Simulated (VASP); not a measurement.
# TiPt (Pm-3m) in VASP: notebook

Runs on TiPt. Level: r2SCAN. Tasks: band structure.

All numbers are computed with VASP 6.6.1; they aren't measurements. Logs are shortened: lines on timing, memory, paths and dates and some standing lists are left out, and cuts for length are marked.

### 1 The crystal as given

Symmetry: Pm-3m, No. 221, cubic system. The conventional cell has a = 3.192 Å, b = 3.192 Å, c = 3.192 Å, α = 90.00°, β = 90.00°, γ = 90.00°. Pt (site symmetry m-3m) has 8 Ti at 2.76 Å as nearest neighbours. Ti (site symmetry m-3m) has 8 Pt at 2.76 Å as nearest neighbours.

### 2 Band structure, r2SCAN

File INCAR:

```
SYSTEM = TiPt
  PREC = Accurate
  ENCUT = 520
  EDIFF = 1E-6
  ISMEAR = -1
  SIGMA = 0.05
  LREAL = .FALSE.
  LASPH = .TRUE.
  NELM = 100
  ALGO = Normal
  ISIF = 2
  LWAVE = .FALSE.
  LCHARG = .FALSE.
  LMAXMIX = 4
  METAGGA = R2SCAN
  LMIXTAU = .TRUE.
```

File KPOINTS:

```
regular mesh
0
G
  6 6 6
  0 0 0
```

File POSCAR:

```
TiPt
1.0
    3.1920000000      0.0000000000      0.0000000000
    0.0000000000      3.1920000000      0.0000000000
    0.0000000000      0.0000000000      3.1920000000
Pt Ti
1 1
Direct
    0.0000000000      0.0000000000      0.0000000000
    0.5000000000      0.5000000000      0.5000000000
```

File KPOINTS_OPT:

```
path GXMGRX,MR
10
line-mode
reciprocal
 0.0000000000  0.0000000000  0.0000000000  G
 0.0000000000  0.5000000000  0.0000000000  X

 0.0000000000  0.5000000000  0.0000000000  X
 0.5000000000  0.5000000000  0.0000000000  M

 0.5000000000  0.5000000000  0.0000000000  M
 0.0000000000  0.0000000000  0.0000000000  G

 0.0000000000  0.0000000000  0.0000000000  G
 0.5000000000  0.5000000000  0.5000000000  R

 0.5000000000  0.5000000000  0.5000000000  R
 0.0000000000  0.5000000000  0.0000000000  X

 0.5000000000  0.5000000000  0.0000000000  M
 0.5000000000  0.5000000000  0.5000000000  R
```

Potentials or basis: VASP PAW PBE potentials, release 64 (Pt, Ti_sv).

The run is started by

```
cat potpaw_PBE.64/Pt/POTCAR potpaw_PBE.64/Ti_sv/POTCAR > POTCAR
mpirun -np 1 vasp_std > vasp.out
```

OUTCAR:

```text
SYSTEM = TiPt
   PREC = Accurate
   ENCUT = 520
   EDIFF = 1E-6
   ISMEAR = -1
   LREAL = .FALSE.
   LASPH = .TRUE.
   NELM = 100
   ISIF = 2
   METAGGA = R2SCAN

 ion  position               nearest neighbor table
   1  0.000  0.000  0.000-   2 2.76   2 2.76   2 2.76   2 2.76   2 2.76   2 2.76   2 2.76   2 2.76

   2  0.500  0.500  0.500-   1 2.76   1 2.76   1 2.76   1 2.76   1 2.76   1 2.76   1 2.76   1 2.76

  LATTYP: Found a simple cubic cell.
 ALAT       =     3.1920000000

  Lattice vectors:

 A1 = (   3.1920000000,   0.0000000000,   0.0000000000)
 A2 = (   0.0000000000,   3.1920000000,   0.0000000000)
 A3 = (   0.0000000000,   0.0000000000,   3.1920000000)

Analysis of symmetry for initial positions (statically):
=====================================================================
 Subroutine PRICEL returns:
 Original cell was already a primitive cell.

 Routine SETGRP: Setting up the symmetry group for a
 simple cubic supercell.

 Subroutine GETGRP returns: Found 48 space group operations
 (whereof 48 operations were pure point group operations)
 out of a pool of 48 trial point group operations.

The static configuration has the point symmetry O_h .

Analysis of symmetry for dynamics (positions and initial velocities):
=====================================================================
 Subroutine PRICEL returns:
 Original cell was already a primitive cell.

 Routine SETGRP: Setting up the symmetry group for a
 simple cubic supercell.

 Subroutine GETGRP returns: Found 48 space group operations
 (whereof 48 operations were pure point group operations)
 out of a pool of 48 trial point group operations.

The dynamic configuration has the point symmetry O_h .

 Subroutine INISYM returns: Found 48 space group operations
 (whereof 48 operations are pure point group operations),
 and found     1 'primitive' translations

----------------------------------------------------------------------------------------

                                     Primitive cell

  volume of cell :      32.5229

  direct lattice vectors                    reciprocal lattice vectors
     3.192000000  0.000000000  0.000000000     0.313283208  0.000000000  0.000000000
     0.000000000  3.192000000  0.000000000     0.000000000  0.313283208  0.000000000
     0.000000000  0.000000000  3.192000000     0.000000000  0.000000000  0.313283208

  length of vectors
     3.192000000  3.192000000  3.192000000     0.313283208  0.313283208  0.313283208

  position of ions in fractional coordinates (direct lattice)
     0.000000000  0.000000000  0.000000000
     0.500000000  0.500000000  0.500000000

  ion indices of the primitive-cell ions
   primitive index   ion index
                 1           1
                 2           2

----------------------------------------------------------------------------------------

 KPOINTS: regular mesh

Automatic generation of k-mesh.
 Grid dimensions read from file:
 generate k-points for:    6    6    6

 Generating k-lattice:

  Cartesian coordinates                     Fractional coordinates (reciprocal lattice)
     0.052213868  0.000000000  0.000000000     0.166666667  0.000000000  0.000000000
     0.000000000  0.052213868  0.000000000     0.000000000  0.166666667  0.000000000
     0.000000000  0.000000000  0.052213868     0.000000000  0.000000000  0.166666667

  Length of vectors
     0.052213868  0.052213868  0.052213868

  Shift w.r.t. Gamma in fractional coordinates (k-lattice)
     0.000000000  0.000000000  0.000000000

 Subroutine IBZKPT returns following result:
 ===========================================

 Found     20 irreducible k-points:

 Following reciprocal coordinates:
            Coordinates               Weight
  0.000000  0.000000  0.000000      1.000000
  0.166667  0.000000  0.000000      6.000000
  0.333333  0.000000  0.000000      6.000000
  0.500000  0.000000  0.000000      3.000000
  0.166667  0.166667  0.000000     12.000000
  0.333333  0.166667  0.000000     24.000000
[... 12 lines left out ...]
  0.500000  0.500000  0.333333      6.000000
  0.500000  0.500000  0.500000      1.000000
   k-points           NKPTS =     20   k-points in BZ     NKDIM =     20   number of bands    NBANDS=     15
   number of dos      NEDOS =    301   number of ions     NIONS =      2
   total plane-waves  NPLWV =  13824
   dimension x,y,z NGX =    24 NGY =   24 NGZ =   24
   dimension x,y,z NGXF=    48 NGYF=   48 NGZF=   48
   ions per type =               1   1
   NGX,Y,Z   is equivalent  to a cutoff of  12.50, 12.50, 12.50 a.u.
   NGXF,Y,Z  is equivalent  to a cutoff of  25.00, 25.00, 25.00 a.u.
 SYSTEM =  TiPt
   PREC   = accura    normal or accurate (medium, high low for compatibility)
   ISTART =      0    job   : 0-new  1-cont  2-samecut
   ICHARG =      2    charge: 1-file 2-atom 10-const
   ISPIN  =      1    spin polarized calculation?
   LNONCOLLINEAR =      F non collinear calculations
   LSORBIT =      F    spin-orbit coupling
   LASPH  =      T    aspherical Exc in radial PAW
   ENCUT  =  520.0 eV  38.22 Ry    6.18 a.u.   5.94  5.94  5.94*2*pi/ulx,y,z
   NELM   =    100;   NELMIN=  2; NELMDL= -5     # of ELM steps
   EDIFF  = 0.1E-05   stopping-criterion for ELM
   LREAL  =      F    real-space projection
   EDIFFG = 0.1E-04   stopping-criterion for IOM
   NSW    =      0    number of steps for IOM
   IBRION =     -1    ionic relax: 0-MD 1-quasi-New 2-CG
   NFREE  =      0    steps in history (QN), initial steepest desc. (CG)
   ISIF   =      2    stress and relaxation
   ISYM   =      2    0-nonsym 1-usesym 2-fastsym
   POTIM  = 0.5000    time-step for ionic-motion
   TEBEG  =    0.0;   TEEND  =   0.0 temperature during run
   PSTRESS=    0.0 pullay stress
   NELECT =      22.0000    total number of electrons
   NUPDOWN=      -1.0000    fix difference up-down
   EMIN   =  10.00;   EMAX   =-10.00  energy-range for DOS
   EFERMI =   0.00;   METHOD = LEGACY
   ISMEAR =    -1;   SIGMA  =   0.05  broadening in eV -4-tet -1-fermi 0-gaus
   EFERMI_NEDOS =   21; number of points for ismear=-14 and -15
   IALGO  =     38    algorithm
   IMIX   =      4    mixing-type and parameters
     AMIX     =   0.40;   BMIX     =  1.00
     AMIX_MAG =   1.60;   BMIX_MAG =  1.00
  volume/ion in A,a.u.               =      16.26       109.74
  Fermi-wavevector in a.u.,A,eV,Ry     =   1.437097  2.715720 28.099414  2.065249
  Thomas-Fermi vector in A             =   2.556213
   LORBIT       =      0    0 simple, 1 ext, 2 COOP (PROOUT), +10 PAW based schemes
   METAGGA = R2SCAN    functional components
   LHFCALC =     F    Hartree Fock is set to
   AEXX    =    0.0000 exact exchange contribution
   IVDW    =     0    specifies the selected vdW correction
   LEPSILON=     F    determine dielectric tensor
   LRPA    =     F    only Hartree local field effects (RPA)
 non-spin polarized calculation
  energy-cutoff  :      520.00
  volume of cell :       32.52
 maximum number of plane-waves:       912
 NGX is ok and might be reduce to    24
   NGX = 11   NGY = 11   NGZ = 11

 number of electron      22.0000000 magnetization

 Free energy of the ion-electron system (eV)
  ---------------------------------------------------
  ext. energy  EPLUGINS =         0.00000000
  ---------------------------------------------------
  free energy    TOTEN  =       -66.15338943 eV

  energy without entropy =      -66.12410169  energy(sigma->0) =      -66.13874556

 E-fermi :  10.0974     XC(G=0): -13.4825

 val. band max:       10.0694396162   @ k =   0.3333   0.1667   0.0000
 cond. band min:      10.1123980535   @ k =   0.3333   0.3333   0.1667
 fundamental gap:      0.0429584373
 Fermi energy:        10.0973769692

 k-point     1 :       0.0000    0.0000    0.0000
  band No.  band energies     occupation
      1     -50.0612      2.00000
      2     -25.1679      2.00000
      3     -25.1679      2.00000
      4     -25.1679      2.00000
      5       0.9503      2.00000
      6       4.1716      2.00000
      7       4.1716      2.00000
      8       6.8861      2.00000
      9       6.8861      2.00000
     10       6.8861      2.00000
     11      10.7783      0.00000
     12      10.7783      0.00000
     13      12.3197      0.00000
     14      12.3197      0.00000
     15      12.3197      0.00000

 k-point     2 :       0.1667    0.0000    0.0000
  band No.  band energies     occupation
      1     -50.0575      2.00000
      2     -25.2087      2.00000
      3     -25.1659      2.00000
      4     -25.1659      2.00000
      5       1.4796      2.00000
      6       4.3762      2.00000
      7       4.5059      2.00000
      8       6.7677      2.00000
      9       6.7677      2.00000
     10       7.0064      2.00000
     11      10.4061      0.00415
     12      10.8689      0.00000
     13      11.6080      0.00000
     14      11.6080      0.00000
     15      12.1203      0.00000

 k-point     3 :       0.3333    0.0000    0.0000
  band No.  band energies     occupation
      1     -50.0501      2.00000
      2     -25.2897      2.00000
      3     -25.1619      2.00000
      4     -25.1619      2.00000
      5       2.7824      2.00000
      6       4.8685      2.00000
      7       5.3361      2.00000
      8       6.5422      2.00000
      9       6.5422      2.00000
     10       7.2758      2.00000
     11       9.5864      1.99993
     12      10.4300      0.00258
     13      10.6259      0.00005
     14      10.6259      0.00005
     15      11.6953      0.00000

 k-point     4 :       0.5000    0.0000    0.0000
  band No.  band energies     occupation
      1     -50.0463      2.00000
      2     -25.3297      2.00000
      3     -25.1599      2.00000
      4     -25.1599      2.00000
      5       3.6288      2.00000
      6       5.1831      2.00000
      7       6.0665      2.00000
      8       6.4347      2.00000
      9       6.4347      2.00000
     10       7.4300      2.00000
     11       9.1120      2.00000
     12       9.2048      2.00000
     13      10.2423      0.10454
     14      10.2423      0.10454
     15      11.4647      0.00000
[... 235 lines left out ...]
 k-point    18 :       0.5000    0.3333    0.3333
  band No.  band energies     occupation
      1     -50.0278      2.00000
      2     -25.2977      2.00000
      3     -25.2599      2.00000
      4     -25.2565      2.00000
      5       4.7780      2.00000
      6       5.2081      2.00000
      7       5.3424      2.00000
      8       6.2375      2.00000
      9       6.5442      2.00000
     10       8.3543      2.00000
     11       8.8276      2.00000
     12       9.7988      1.99491
     13      11.7443      0.00000
     14      12.2042      0.00000
     15      14.6772      0.00000

 k-point    19 :       0.5000    0.5000    0.3333
  band No.  band energies     occupation
      1     -50.0245      2.00000
      2     -25.2946      2.00000
      3     -25.2946      2.00000
      4     -25.2560      2.00000
      5       4.7585      2.00000
      6       5.1753      2.00000
      7       5.1753      2.00000
      8       6.2440      2.00000
      9       8.3173      2.00000
     10       8.3173      2.00000
     11       8.4655      2.00000
     12       9.1314      2.00000
     13      12.0202      0.00000
     14      12.3822      0.00000
     15      14.8310      0.00000

 k-point    20 :       0.5000    0.5000    0.5000
  band No.  band energies     occupation
      1     -50.0212      2.00000
      2     -25.2931      2.00000
      3     -25.2931      2.00000
      4     -25.2931      2.00000
      5       5.0277      2.00000
      6       5.0277      2.00000
      7       5.0277      2.00000
      8       8.0028      2.00000
      9       8.0028      2.00000
     10       8.0028      2.00000
     11       8.4827      2.00000
     12       8.4827      2.00000
     13      12.3978      0.00000
     14      12.3978      0.00000
     15      14.0422      0.00000

------------------------ aborting loop because EDIFF is reached ----------------------------------------

  FORCE on cell =-STRESS in cart. coord.  units (eV):
  Direction    XX          YY          ZZ          XY          YZ          ZX
  --------------------------------------------------------------------------------------
  -------------------------------------------------------------------------------------
  Total       -1.1137504     -1.1137504     -1.1137504     -0.0000000     -0.0000000      0.0000000
  in kB      -54.8668240    -54.8668240    -54.8668240     -0.0000000     -0.0000000      0.0000000
  external PRESSURE =     -54.8668240 kB  Pullay stress =       0.0000000 kB

 VOLUME and BASIS-vectors are now :
 -----------------------------------------------------------------------------
  energy-cutoff  :      520.00
  volume of cell :       32.52
      direct lattice vectors                 reciprocal lattice vectors
     3.192000000  0.000000000  0.000000000     0.313283208  0.000000000  0.000000000
     0.000000000  3.192000000  0.000000000     0.000000000  0.313283208  0.000000000
     0.000000000  0.000000000  3.192000000     0.000000000  0.000000000  0.313283208

 POSITION                                       TOTAL-FORCE (eV/Angst)
 -----------------------------------------------------------------------------------
      0.00000      0.00000      0.00000         0.000000      0.000000      0.000000
      1.59600      1.59600      1.59600         0.000000      0.000000      0.000000
 -----------------------------------------------------------------------------------
    total drift:                                0.000000      0.000000     -0.000000

  FREE ENERGIE OF THE ION-ELECTRON SYSTEM (eV)
  ---------------------------------------------------
  free  energy   TOTEN  =       -66.1533894280 eV

  energy  without entropy=      -66.1241016922  energy(sigma->0) =      -66.13874556
```

Wall time 42 s (1 thread of AMD EPYC 9R45 (Zen 5), shared host); peak memory 0.12 GiB.

Results:

```
Free energy             : -66.1534 eV
Pressure                : -5.5 GPa
Band gap along the path : none (metal or under the smearing width)
```

Levels at the corners of the path, in eV from the Fermi level:
```tsv
point	band 10	band 11	band 12	band 13	band 14	band 15
Γ	-3.21	0.68	0.68	2.22	2.22	2.22
X	-2.67	-0.99	-0.89	0.14	0.14	1.37
X	-2.67	-0.99	-0.89	0.14	0.14	1.37
M	-0.99	-0.15	-0.15	1.09	2.24	2.44
M	-0.99	-0.15	-0.15	1.09	2.24	2.44
Γ	-3.21	0.68	0.68	2.22	2.22	2.22
Γ	-3.21	0.68	0.68	2.22	2.22	2.22
R	-2.09	-1.61	-1.61	2.30	2.30	3.94
R	-2.09	-1.61	-1.61	2.30	2.30	3.94
X	-2.67	-0.99	-0.89	0.14	0.14	1.37
M	-0.99	-0.15	-0.15	1.09	2.24	2.44
R	-2.09	-1.61	-1.61	2.30	2.30	3.94
```

Caveat: the PAW data sets were made with another functional, which shifts forces and pressure a little; spin-orbit coupling is left out, which moves the levels of the heavy elements.

### 3 Band structure, r2SCAN, spin-orbit coupling, no magnetisation

Changes to INCAR since step 2:

```diff
@@ -13,2 +13,7 @@
   LCHARG = .FALSE.
+  LNONCOLLINEAR = .TRUE.
+  MAGMOM = 0 0 0 0 0 0
+  LORBIT = 11
+  LSORBIT = .TRUE.
+  GGA_COMPAT = .FALSE.
   LMAXMIX = 4
```

KPOINTS is that of step 2.

POSCAR is that of step 2.

KPOINTS_OPT is that of step 2.

Potentials or basis: VASP PAW PBE potentials, release 64 (Pt, Ti_sv).

The run is started by

```
cat potpaw_PBE.64/Pt/POTCAR potpaw_PBE.64/Ti_sv/POTCAR > POTCAR
mpirun -np 1 vasp_ncl > vasp.out
```

Run time: 3.9 min. Hardware: 1 thread of AMD EPYC 9R45 (Zen 5), shared host; peak memory 0.21 GiB.

The run converged. Its results:

```
Free energy                                           : -66.5067 eV
Pressure                                              : -5.6 GPa
Valence electrons inside the program's atomic spheres : Pt 9.38; Ti 10.10
```

Caveat: the PAW data sets were made with another functional, which shifts forces and pressure a little.

### 4 Band structure, r2SCAN

File INCAR:

```
  PREC = Accurate
  ENCUT = 520
  EDIFF = 1E-6
  ISMEAR = -5
  SIGMA = 0.02
  LREAL = F
  LASPH = T
  NELM = 100
  ALGO = Normal
  ISIF = 2
  LWAVE = F
  LCHARG = F
  LMAXMIX = 4
  METAGGA = R2SCAN
  LMIXTAU = T
```

File KPOINTS:

```
Automatic mesh
0
Gamma
  5 5 5
```

POSCAR is that of step 3.

Changes to KPOINTS_OPT since step 3:

```diff
@@ -1,3 +1,3 @@
 path GXMGRX,MR
-10
+15
 line-mode
```

The run is started by

```
cat potpaw_PBE.64/Pt/POTCAR potpaw_PBE.64/Ti_sv/POTCAR > POTCAR
mpirun -np 1 vasp_std > vasp.out
```

It took 44 s on 1 thread of AMD EPYC 9R45 (Zen 5), shared host; peak memory 0.12 GiB.

It converged, with:

```yaml
Free_energy: -66.0381 eV
Pressure: -3.4 GPa
Band_gap_along_the_path: none (metal or under the smearing width)
```

Levels at the corners of the path, in eV from the Fermi level:
```csv
point,band 9,band 10,band 11,band 12,band 13,band 14
Γ,-3.10,-3.10,0.77,0.77,2.23,2.23
X,-3.54,-2.53,-0.90,-0.77,0.14,0.14
X,-3.54,-2.53,-0.90,-0.77,0.14,0.14
M,-1.55,-0.91,-0.07,-0.07,1.17,2.30
M,-1.55,-0.91,-0.07,-0.07,1.17,2.30
Γ,-3.10,-3.10,0.77,0.77,2.23,2.23
Γ,-3.10,-3.10,0.77,0.77,2.23,2.23
R,-2.07,-2.07,-1.48,-1.48,2.36,2.36
R,-2.07,-2.07,-1.48,-1.48,2.36,2.36
X,-3.54,-2.53,-0.90,-0.77,0.14,0.14
M,-1.55,-0.91,-0.07,-0.07,1.17,2.30
R,-2.07,-2.07,-1.48,-1.48,2.36,2.36
```

Caveat: the k mesh is coarse (spacing up to 0.39 Å⁻¹), so the values aren't converged; the PAW data sets were made with another functional, which shifts forces and pressure a little; spin-orbit coupling is left out, which moves the levels of the heavy elements; tetrahedron occupations give inexact forces and stress in metals.

### 5 For comparison

An earlier run on the cell as given: functional PBE; potentials or basis VASP PAW PBE potentials, release 64 (Pt, Ti_sv); cutoff 520 eV; k mesh 8 × 8 × 8; occupations fermi-dirac, width 0.05 eV; no spin polarisation.

* Pressure: -2.2 GPa
* Band gap on the k mesh: none (metal or under the smearing width)

### 6 Summary

| task | level | spin | k mesh | smearing | other keys | mesh quality | pressure (GPa) |
| --- | --- | --- | --- | --- | --- | --- | --- |
| band structure | r2SCAN | off | 6 × 6 × 6 | fermi-dirac 0.05 eV | - | not flagged | -5.5 |
| band structure | r2SCAN | SOC, no magnetisation | 6 × 6 × 6 | fermi-dirac 0.05 eV | - | not flagged | -5.6 |
| band structure | r2SCAN | off | 5 × 5 × 5 | tetrahedron | ISMEAR = -5; SIGMA = 0.02; k = 5 × 5 × 5 | coarse | -3.4 |
| single point | PBE | off | 8 × 8 × 8 | fermi-dirac 0.05 eV | - | not flagged | -2.2 |

Alike in all rows: potentials or basis VASP PAW PBE potentials, release 64 (Pt, Ti_sv); cell as given; cutoff (eV) 520.

Caveats: some runs use coarse meshes; the PAW data sets were made with another functional, which shifts forces and pressure a little (some runs); spin-orbit coupling is left out, which moves the levels of the heavy elements (some runs); tetrahedron occupations give inexact forces and stress in metals (some runs).

Absolute energies hang on the potentials; compare differences alone.
